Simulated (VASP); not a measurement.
# NiO2 (C2/m) in VASP: a series of runs

Runs on NiO2. Level: PBE. Tasks: single point.

All numbers are computed with VASP 6.6.1; they aren't measurements. Logs are shortened: lines on timing, memory, paths and dates and some standing lists are left out, and cuts for length are marked.

### 1 The crystal as given

Symmetry: C2/m, No. 12, monoclinic system. Conventional cell: a = 4.875 Å, b = 2.814 Å, c = 4.802 Å, α = 90.00°, β = 109.55°, γ = 90.00°. Around Ni (site symmetry 2/m) lie 6 O at 1.92 to 1.95 Å. O (site symmetry m) is surrounded by 3 Ni at 1.92 to 1.95 Å.

### 2 Single point, PBE, collinear spin, ferromagnetic start

The input, INCAR:

```
SYSTEM = NiO2
PREC     = Accurate       ! precision mode
ENCUT    = 460            ! plane-wave cutoff, eV
EDIFF    = 1E-6           ! SCF threshold, eV
ISMEAR   = 0              ! smearing method
SIGMA    = 0.05           ! smearing width, eV
LREAL    = .False.        ! projectors in reciprocal space
LASPH    = .True.         ! aspherical terms in the spheres
NELM     = 100            ! most SCF steps
ALGO     = Normal         ! electronic algorithm
ISIF     = 2              ! what is computed and relaxed
LWAVE    = .False.        ! write WAVECAR
LCHARG   = .False.        ! write CHGCAR
ISPIN    = 2              ! spin polarisation
MAGMOM   = 1 0 0          ! initial moments
LORBIT   = 11             ! projections on sites
LMAXMIX  = 4              ! l up to which the mixer works
GGA      = PE             ! functional
ADDGRID  = .False.
```

The input, KPOINTS:

```
regular mesh
0
Gamma
  7 7 4
  0 0 0
```

The input, POSCAR:

```
NiO2
1.0
    2.4377000000     -1.4070500000      0.0000000000
    2.4377000000      1.4070500000      0.0000000000
   -1.6073222799      0.0000000000      4.5253057372
Ni O
1 2
Direct
    0.0000000000      0.0000000000      0.0000000000
    0.2620000000      0.2620000000      0.7690000000
    0.7380000000      0.7380000000      0.2310000000
```

Potentials or basis: VASP PAW PBE potentials, release 64 (Ni, O).

Command:

```bash
cat potpaw_PBE.64/Ni/POTCAR potpaw_PBE.64/O/POTCAR > POTCAR
mpirun -np 1 vasp_std > vasp.out
```

OUTCAR:

```text
SYSTEM = NiO2
   PREC = Accurate
   ENCUT = 460
   EDIFF = 1E-6
   ISMEAR = 0
   LREAL = .False.
   LASPH = .True.
   NELM = 100
   ISIF = 2
   ISPIN = 2
   LORBIT = 11
   GGA = PE

 Found     60 irreducible k-points:

 Following reciprocal coordinates:
            Coordinates               Weight
  0.000000  0.000000  0.000000      1.000000
  0.142857 -0.000000 -0.000000      4.000000
  0.285714  0.000000 -0.000000      4.000000
  0.428571  0.000000 -0.000000      4.000000
  0.142857  0.142857 -0.000000      2.000000
  0.285714  0.142857 -0.000000      4.000000
   k-points           NKPTS =     60   k-points in BZ     NKDIM =     60   number of bands    NBANDS=     16
   number of dos      NEDOS =    301   number of ions     NIONS =      3
   total plane-waves  NPLWV =  14400
   dimension x,y,z NGX =    20 NGY =   20 NGZ =   36
   dimension x,y,z NGXF=    40 NGYF=   40 NGZF=   72
   ions per type =               1   2
   NGX,Y,Z   is equivalent  to a cutoff of  11.81, 11.81, 12.46 a.u.
   NGXF,Y,Z  is equivalent  to a cutoff of  23.63, 23.63, 24.93 a.u.
 SYSTEM =  NiO2
   PREC   = accura    normal or accurate (medium, high low for compatibility)
   ISTART =      0    job   : 0-new  1-cont  2-samecut
   ICHARG =      2    charge: 1-file 2-atom 10-const
   ISPIN  =      2    spin polarized calculation?
   LNONCOLLINEAR =      F non collinear calculations
   LSORBIT =      F    spin-orbit coupling
   LASPH  =      T    aspherical Exc in radial PAW
   ENCUT  =  460.0 eV  33.81 Ry    5.81 a.u.   4.92  4.92  8.40*2*pi/ulx,y,z
   NELM   =    100;   NELMIN=  2; NELMDL= -5     # of ELM steps
   EDIFF  = 0.1E-05   stopping-criterion for ELM
   LREAL  =      F    real-space projection
   EDIFFG = 0.1E-04   stopping-criterion for IOM
   NSW    =      0    number of steps for IOM
   IBRION =     -1    ionic relax: 0-MD 1-quasi-New 2-CG
   NFREE  =      0    steps in history (QN), initial steepest desc. (CG)
   ISIF   =      2    stress and relaxation
   ISYM   =      2    0-nonsym 1-usesym 2-fastsym
   POTIM  = 0.5000    time-step for ionic-motion
   TEBEG  =    0.0;   TEEND  =   0.0 temperature during run
   PSTRESS=    0.0 pullay stress
   NELECT =      22.0000    total number of electrons
   NUPDOWN=      -1.0000    fix difference up-down
   EMIN   =  10.00;   EMAX   =-10.00  energy-range for DOS
   EFERMI =   0.00;   METHOD = LEGACY
   ISMEAR =     0;   SIGMA  =   0.05  broadening in eV -4-tet -1-fermi 0-gaus
   EFERMI_NEDOS =   21; number of points for ismear=-14 and -15
   IALGO  =     38    algorithm
   IMIX   =      4    mixing-type and parameters
     AMIX     =   0.40;   BMIX     =  1.00
     AMIX_MAG =   1.60;   BMIX_MAG =  1.00
  volume/ion in A,a.u.               =      10.35        69.83
  Fermi-wavevector in a.u.,A,eV,Ry     =   1.459575  2.758197 28.985306  2.130360
  Thomas-Fermi vector in A             =   2.576126
   LORBIT       =     11    0 simple, 1 ext, 2 COOP (PROOUT), +10 PAW based schemes
   GGA     = PE    functional components
   LHFCALC =     F    Hartree Fock is set to
   AEXX    =    0.0000 exact exchange contribution
   IVDW    =     0    specifies the selected vdW correction
   LEPSILON=     F    determine dielectric tensor
   LRPA    =     F    only Hartree local field effects (RPA)
 spin polarized calculation
 Gauss-broadening in eV      SIGMA  =   0.05
  energy-cutoff  :      460.00
  volume of cell :       31.04
 maximum number of plane-waves:       712
   NGX =  9   NGY =  9   NGZ = 17

 number of electron      22.0000003 magnetization       0.0000384

 number of electron      22.0000003 magnetization      -0.0000024

 Free energy of the ion-electron system (eV)
  ---------------------------------------------------
  ext. energy  EPLUGINS =         0.00000000
  ---------------------------------------------------
  free energy    TOTEN  =       -17.27216920 eV

  energy without entropy =      -17.27216920  energy(sigma->0) =      -17.27216920

 E-fermi :   2.9964     XC(G=0): -11.0243

 val. band max:        2.7008490149   @ k =   0.1429   0.1429   0.5000
 cond. band min:       3.4326451833   @ k =   0.2857   0.2857   0.5000
 fundamental gap:      0.7317961684
 Fermi energy:         2.9964359212

 spin component 1

 k-point     1 :       0.0000    0.0000    0.0000
  band No.  band energies     occupation
      1     -16.2116      1.00000
      2     -14.2555      1.00000
      3      -2.8934      1.00000
      4      -1.9355      1.00000
      5      -1.8564      1.00000
      6       0.7657      1.00000
[... 8 lines left out ...]
     15      13.7604      0.00000
     16      18.3071      0.00000

 k-point     2 :       0.1429   -0.0000   -0.0000
  band No.  band energies     occupation
      1     -15.9696      1.00000
      2     -14.2476      1.00000
      3      -2.5768      1.00000
      4      -2.0077      1.00000
      5      -1.7434      1.00000
      6       0.1158      1.00000
[... 8 lines left out ...]
     15      14.7320      0.00000
     16      18.1020      0.00000

 k-point     3 :       0.2857    0.0000   -0.0000
  band No.  band energies     occupation
      1     -15.3586      1.00000
      2     -14.2478      1.00000
      3      -2.2910      1.00000
      4      -1.6104      1.00000
      5      -1.5186      1.00000
      6      -1.3629      1.00000
[... 8 lines left out ...]
     15      16.5926      0.00000
     16      17.4120      0.00000

 k-point     4 :       0.4286    0.0000   -0.0000
  band No.  band energies     occupation
      1     -14.7092      1.00000
      2     -14.3467      1.00000
      3      -2.9143      1.00000
      4      -1.6013      1.00000
      5      -1.4846      1.00000
      6      -0.9954      1.00000
[... 8 lines left out ...]
     15      15.9580      0.00000
     16      17.7693      0.00000

 k-point     5 :       0.1429    0.1429   -0.0000
  band No.  band energies     occupation
      1     -15.9593      1.00000
      2     -14.2620      1.00000
      3      -2.5365      1.00000
      4      -1.9739      1.00000
      5      -1.8231      1.00000
      6       0.1319      1.00000
[... 8 lines left out ...]
     15      14.6890      0.00000
     16      18.1007      0.00000

 k-point     6 :       0.2857    0.1429   -0.0000
  band No.  band energies     occupation
      1     -15.5248      1.00000
      2     -14.2629      1.00000
      3      -2.2349      1.00000
      4      -1.8400      1.00000
      5      -1.7121      1.00000
      6      -0.5951      1.00000
[... 8 lines left out ...]
     15      16.0038      0.00000
     16      17.8716      0.00000

 [... further k-points ...]

 spin component 2

 k-point     1 :       0.0000    0.0000    0.0000
  band No.  band energies     occupation
      1     -16.2116      1.00000
      2     -14.2555      1.00000
      3      -2.8934      1.00000
      4      -1.9355      1.00000
      5      -1.8564      1.00000
      6       0.7660      1.00000
[... 8 lines left out ...]
     15      13.7604      0.00000
     16      18.3071      0.00000

 k-point     2 :       0.1429   -0.0000   -0.0000
  band No.  band energies     occupation
      1     -15.9696      1.00000
      2     -14.2476      1.00000
      3      -2.5768      1.00000
      4      -2.0076      1.00000
      5      -1.7433      1.00000
      6       0.1159      1.00000
[... 8 lines left out ...]
     15      14.7320      0.00000
     16      18.1020      0.00000

 k-point     3 :       0.2857    0.0000   -0.0000
  band No.  band energies     occupation
      1     -15.3586      1.00000
      2     -14.2478      1.00000
      3      -2.2910      1.00000
      4      -1.6104      1.00000
      5      -1.5185      1.00000
      6      -1.3628      1.00000
[... 8 lines left out ...]
     15      16.5926      0.00000
     16      17.4120      0.00000

 k-point     4 :       0.4286    0.0000   -0.0000
  band No.  band energies     occupation
      1     -14.7092      1.00000
      2     -14.3467      1.00000
      3      -2.9142      1.00000
      4      -1.6012      1.00000
      5      -1.4845      1.00000
      6      -0.9953      1.00000
[... 8 lines left out ...]
     15      15.9580      0.00000
     16      17.7693      0.00000

 k-point     5 :       0.1429    0.1429   -0.0000
  band No.  band energies     occupation
      1     -15.9593      1.00000
      2     -14.2620      1.00000
      3      -2.5365      1.00000
      4      -1.9738      1.00000
      5      -1.8231      1.00000
      6       0.1320      1.00000
[... 8 lines left out ...]
     15      14.6890      0.00000
     16      18.1008      0.00000

 k-point     6 :       0.2857    0.1429   -0.0000
  band No.  band energies     occupation
      1     -15.5248      1.00000
      2     -14.2629      1.00000
      3      -2.2349      1.00000
      4      -1.8400      1.00000
      5      -1.7121      1.00000
      6      -0.5950      1.00000
[... 8 lines left out ...]
     15      16.0038      0.00000
     16      17.8717      0.00000

 [... further k-points ...]

------------------------ aborting loop because EDIFF is reached ----------------------------------------

  FORCE on cell =-STRESS in cart. coord.  units (eV):
  Direction    XX          YY          ZZ          XY          YZ          ZX
  --------------------------------------------------------------------------------------
  -------------------------------------------------------------------------------------
  Total       -1.6825425     -1.4056660     -2.9747760      0.0000000      0.0000000      0.4447468
  in kB      -86.8378232    -72.5479275   -153.5313751      0.0000000      0.0000000     22.9538569
  external PRESSURE =    -104.3057086 kB  Pullay stress =       0.0000000 kB

 VOLUME and BASIS-vectors are now :
 -----------------------------------------------------------------------------
  energy-cutoff  :      460.00
  volume of cell :       31.04
      direct lattice vectors                 reciprocal lattice vectors
     2.437700000 -1.407050000  0.000000000     0.205111375 -0.355353399  0.072852555
     2.437700000  1.407050000  0.000000000     0.205111375  0.355353399  0.072852555
    -1.607322280  0.000000000  4.525305737     0.000000000  0.000000000  0.220979544

 POSITION                                       TOTAL-FORCE (eV/Angst)
 -----------------------------------------------------------------------------------
      0.00000      0.00000      0.00000         0.000000      0.000000      0.000000
      0.04132      0.00000      3.47996        -0.218622      0.000000      1.677250
      3.22675      0.00000      1.04535         0.218622      0.000000     -1.677250
 -----------------------------------------------------------------------------------
    total drift:                                0.000000     -0.000000     -0.000000

  FREE ENERGIE OF THE ION-ELECTRON SYSTEM (eV)
  ---------------------------------------------------
  free  energy   TOTEN  =       -17.2721692000 eV

  energy  without entropy=      -17.2721692000  energy(sigma->0) =      -17.27216920

 total charge

# of ion       s       p       d       tot
------------------------------------------
    1        0.459   0.685   8.146   9.290
    2        1.605   3.271   0.000   4.876
    3        1.605   3.271   0.000   4.876
--------------------------------------------------
tot          3.669   7.226   8.146  19.041

 magnetization (x)

# of ion       s       p       d       tot
------------------------------------------
    1       -0.000  -0.000   0.000   0.000
    2        0.000  -0.000   0.000  -0.000
    3        0.000  -0.000   0.000  -0.000
--------------------------------------------------
tot         -0.000  -0.000   0.000  -0.000
```

Run time: 25 s. Hardware: 1 thread of Intel Xeon 6975P-C (Granite Rapids), shared host; peak memory 0.17 GiB.

The run converged, but some of its settings lie outside the range that counts as converged, so its numbers aren't taken as properties of the crystal.

What came out:

| Property | Result |
| --- | --- |
| Free energy | -17.2722 eV |
| Pressure | -10.4 GPa |
| Largest force | 1.691 eV/Å |
| Band gap on the k mesh | 0.73 eV, indirect (least direct gap 0.91 eV) |
| Net moment | 0.00 μB per cell |
| Valence electrons inside the program's atomic spheres | Ni 9.29; O 4.88 |

Caveat: the cutoff is under 1.25 times the usual one of these potentials, so pressure, stress and relaxed cells hold a basis-set (Pulay) error; an odd mesh through Γ misses points on the zone boundary, where band edges often lie; forces of over 1 eV/Å show positions far from the minimum, so gaps and moduli don't describe the material at rest.

### 3 Single point, PBE, collinear spin, ferromagnetic start

Changes to INCAR since step 2:

```diff
@@ -5,3 +5,3 @@
 ISMEAR   = 0              ! smearing method
-SIGMA    = 0.05           ! smearing width, eV
+SIGMA    = 0.5            ! smearing width, eV
 LREAL    = .False.        ! projectors in reciprocal space
```

KPOINTS is that of step 2.

POSCAR is that of step 2.

Potentials or basis: VASP PAW PBE potentials, release 64 (Ni, O).

Command:

```bash
cat potpaw_PBE.64/Ni/POTCAR potpaw_PBE.64/O/POTCAR > POTCAR
mpirun -np 1 vasp_std > vasp.out
```

OUTCAR:

```text
SYSTEM = NiO2
   PREC = Accurate
   ENCUT = 460
   EDIFF = 1E-6
   ISMEAR = 0
   LREAL = .False.
   LASPH = .True.
   NELM = 100
   ISIF = 2
   ISPIN = 2
   LORBIT = 11
   GGA = PE

 Found     60 irreducible k-points:

 Following reciprocal coordinates:
            Coordinates               Weight
  0.000000  0.000000  0.000000      1.000000
  0.142857 -0.000000 -0.000000      4.000000
  0.285714  0.000000 -0.000000      4.000000
  0.428571  0.000000 -0.000000      4.000000
  0.142857  0.142857 -0.000000      2.000000
  0.285714  0.142857 -0.000000      4.000000
   k-points           NKPTS =     60   k-points in BZ     NKDIM =     60   number of bands    NBANDS=     16
   number of dos      NEDOS =    301   number of ions     NIONS =      3
   total plane-waves  NPLWV =  14400
   dimension x,y,z NGX =    20 NGY =   20 NGZ =   36
   dimension x,y,z NGXF=    40 NGYF=   40 NGZF=   72
   ions per type =               1   2
   NGX,Y,Z   is equivalent  to a cutoff of  11.81, 11.81, 12.46 a.u.
   NGXF,Y,Z  is equivalent  to a cutoff of  23.63, 23.63, 24.93 a.u.
 SYSTEM =  NiO2
[... 301 lines left out ...]
 [... further k-points ...]

------------------------ aborting loop because EDIFF is reached ----------------------------------------

  FORCE on cell =-STRESS in cart. coord.  units (eV):
  Direction    XX          YY          ZZ          XY          YZ          ZX
  --------------------------------------------------------------------------------------
  -------------------------------------------------------------------------------------
  Total       -1.6310323     -1.3895345     -3.0119717      0.0000000      0.0000000      0.4246959
  in kB      -84.1793237    -71.7153658   -155.4510859      0.0000000      0.0000000     21.9190107
  external PRESSURE =    -103.7819251 kB  Pullay stress =       0.0000000 kB

 VOLUME and BASIS-vectors are now :
 -----------------------------------------------------------------------------
  energy-cutoff  :      460.00
  volume of cell :       31.04
      direct lattice vectors                 reciprocal lattice vectors
     2.437700000 -1.407050000  0.000000000     0.205111375 -0.355353399  0.072852555
     2.437700000  1.407050000  0.000000000     0.205111375  0.355353399  0.072852555
    -1.607322280  0.000000000  4.525305737     0.000000000  0.000000000  0.220979544

 POSITION                                       TOTAL-FORCE (eV/Angst)
 -----------------------------------------------------------------------------------
      0.00000      0.00000      0.00000         0.000000      0.000000      0.000000
      0.04132      0.00000      3.47996        -0.207633      0.000000      1.649698
      3.22675      0.00000      1.04535         0.207633      0.000000     -1.649698
 -----------------------------------------------------------------------------------
    total drift:                                0.000000     -0.000000     -0.000000

  FREE ENERGIE OF THE ION-ELECTRON SYSTEM (eV)
  ---------------------------------------------------
  free  energy   TOTEN  =       -17.2817892654 eV

  energy  without entropy=      -17.2308881201  energy(sigma->0) =      -17.25633869

 total charge

# of ion       s       p       d       tot
------------------------------------------
    1        0.459   0.684   8.146   9.289
    2        1.605   3.270   0.000   4.875
    3        1.605   3.270   0.000   4.875
--------------------------------------------------
tot          3.669   7.225   8.146  19.040

 magnetization (x)

# of ion       s       p       d       tot
------------------------------------------
    1       -0.000  -0.000   0.000   0.000
    2        0.000   0.000   0.000   0.000
    3        0.000   0.000   0.000   0.000
--------------------------------------------------
tot         -0.000   0.000   0.000   0.000
```

Wall time 27 s (1 thread of Intel Xeon 6975P-C (Granite Rapids), shared host); peak memory 0.17 GiB.

The run converged, but some of its settings lie outside the range that counts as converged, so its numbers aren't taken as properties of the crystal.

What came out:

```yaml
Free_energy: -17.2818 eV
Pressure: -10.4 GPa
Largest_force: 1.663 eV/Å
Band_gap_on_the_k_mesh: 0.74 eV, indirect (least direct gap 0.92 eV)
Net_moment: 0.00 μB per cell
Valence_electrons_inside_the_program's_atomic_spheres: Ni 9.29; O 4.88
```

Caveat: the cutoff is under 1.25 times the usual one of these potentials, so pressure, stress and relaxed cells hold a basis-set (Pulay) error; an odd mesh through Γ misses points on the zone boundary, where band edges often lie; forces of over 1 eV/Å show positions far from the minimum, so gaps and moduli don't describe the material at rest.

### 4 For comparison

An earlier run on the cell as given: functional PBE; potentials or basis VASP PAW PBE potentials, release 64 (Ni, O); cutoff 520 eV; k mesh 11 × 11 × 6; occupations fermi-dirac, width 0.05 eV; collinear spin, ferromagnetic start; starting moments [1.0, 0.0, 0.0] μB.

- Pressure: -9.3 GPa
- Largest force: 1.685 eV/Å
- Band gap on the k mesh: 0.72 eV, indirect (least direct gap 0.87 eV)
- Net moment: 0.00 μB per cell
- Valence electrons inside the program's atomic spheres: Ni 9.29; O 4.87
